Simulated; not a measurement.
RbVF₃: which magnetic state is lowest?

Level of theory: DFT PBE+U, scalar-relativistic, plane waves, PAW.

```
Rb V F
1.0
     4.18200    0.00000    0.00000
     0.00000    4.18200    0.00000
     0.00000    0.00000    4.18200
Rb V F
1 1 3
Direct
  0.00000 0.00000 0.00000
  0.50000 0.50000 0.50000
  0.50000 0.50000 0.00000
  0.00000 0.50000 0.50000
  0.50000 0.00000 0.50000
```

- plane-wave cutoff: 420 eV
- Γ-centred k-mesh: 8×8×8
- occupation rule: Gaussian smearing, 0.05 eV
- U_eff on Löwdin-orthogonalised atomic d orbitals: V 6 eV
- list of starting moments (μB, in atom order): 0 2 0 0 0
- check for lower electronic states after the SCF: on

All runs keep this geometry, which isn't relaxed for the lowest state (largest force there 0.000 eV/Å, pressure 6.0 GPa) and needn't be a stable compound; relaxing each order can shift differences of a few meV. A propagation vector, in units of the reciprocal vectors, doubles the cell, which takes an equally dense mesh. Site moments are spin moments in atom-centred spheres that scale with the neighbour distance. The states are those that the runs reached from these starts; a lower one can exist.

Q: Starts tried: ferromagnetic; antiferromagnetic, doubled cell, propagation vector (1/2, 1/2, 1/2). Which state comes out lowest, and what are the moments?

A: The lowest state is antiferromagnetic, reached from the start “antiferromagnetic, doubled cell, propagation vector (1/2, 1/2, 1/2)”, with site moments (μB) V +2.28, V -2.28.

```
                                                              start ends energy above lowest (meV/atom) site moments (μB) gap on mesh (eV) P (GPa)
                                                      ferromagnetic ferromagnetic                            3.70            V +2.28              4.01      6.1
antiferromagnetic, doubled cell, propagation vector (1/2, 1/2, 1/2) antiferromagnetic                            0.00   V +2.28, V -2.28              4.78      6.0
```

Symmetry holds off the tilts and polar distortions that many cubic perovskites undergo.

Cost: 2 runs of about 1.1 core-minutes in all, on Arm Neoverse V2 (shared hosts).